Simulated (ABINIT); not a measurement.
Runs of ABINIT 10.8.3 (patched build) on SiC (Moissanite 3C). The structure is cubic, space group F-43m (No. 216). The conventional cell has a = 4.358 Å, b = 4.358 Å, c = 4.358 Å, α = 90.00°, β = 90.00°, γ = 90.00°. Si (site symmetry -43m) has 4 C at 1.89 Å as nearest neighbours. C (site symmetry -43m) has 4 Si at 1.89 Å as nearest neighbours. 

| task | level | potentials or basis | k mesh | cutoff (eV) | fine-grid cutoff | mesh quality | gap on the mesh (eV) | pressure (GPa) | V0 of scaled cells (Å³/atom) | B0 (GPa) |
| --- | --- | --- | --- | --- | --- | --- | --- | --- | --- | --- |
| band structure | OLYP | JTH PAW PBE v2.0 | 10 × 10 × 10 | 544 | 1088.46 eV | not flagged | 1.43 | 0.5 | - | - |
| band structure | rPW86PBE | PseudoDojo NC SR PBE v0.4.1 standard | 10 × 10 × 10 | 1116 | - | not flagged | 1.65 | 8.8 | - | - |
| equation of state | BLYP | JTH PAW PBE v2.0 | 10 × 10 × 10 | 544 | 1088.46 eV | not flagged | - | - | 10.74 | 199 |
| band structure | PW91 | JTH PAW PBE v2.0 | 10 × 10 × 10 | 544 | 1088.46 eV | not flagged | (a) | 2.5 | - | - |
| equation of state | BLYP | PseudoDojo NC SR PBE v0.4.1 standard | 10 × 10 × 10 | 1116 | - | not flagged | - | - | 10.84 | 194 |
| single point | r2SCAN | JTH PAW PBE v2.0 | 4 × 4 × 4 | 653 | 1251.72 eV | coarse | 1.65 | 1.8 | - | - |
| band structure | r2SCAN | unnamed-code NC PBE | 10 × 10 × 10 | 1333 | - | not flagged | (b) | 3.8 | - | - |
| single point | LDA | JTH PAW LDA v2.0 | 13 × 13 × 13 | 544 | 1088.46 eV | not flagged | 1.38 | -4.7 | - | - |

Alike in all rows: no spin polarisation; cell as given; smearing fermi-dirac 0.05 eV.

Fill in the values left out.

(a) 1.40; (b) 1.59.

Caveats: some runs use coarse meshes; the PAW data sets were made with another functional, which shifts forces and pressure a little (some runs); the potentials were made for another functional, which shifts forces and pressure (some runs); pressures at fixed basis lie under the slope of the energies (some runs); a meta-GGA on potentials with a model core is unreliable (some runs); a meta-GGA on norm-conserving files made for a GGA shifts volumes by about 1 % (some runs); an odd mesh through Γ misses points on the zone boundary, where band edges often lie (some runs).

Runs at the PBE level aren't shown here.

Wall-clock times with 2 atoms in the input: LDA single point, 11 s; r2SCAN single point, 14 s; OLYP band structure, 33 s; PW91 band structure, 37 s; rPW86PBE band structure, 69 s; BLYP equation of state (2 runs), 55 s to 1.8 min each; r2SCAN band structure, 12 min. They ran on one thread of Arm Neoverse V1. Launch command: `abinit run.abi > log 2>&1`. Each time covers all that its run computed. The hosts were shared, so the times are rough.
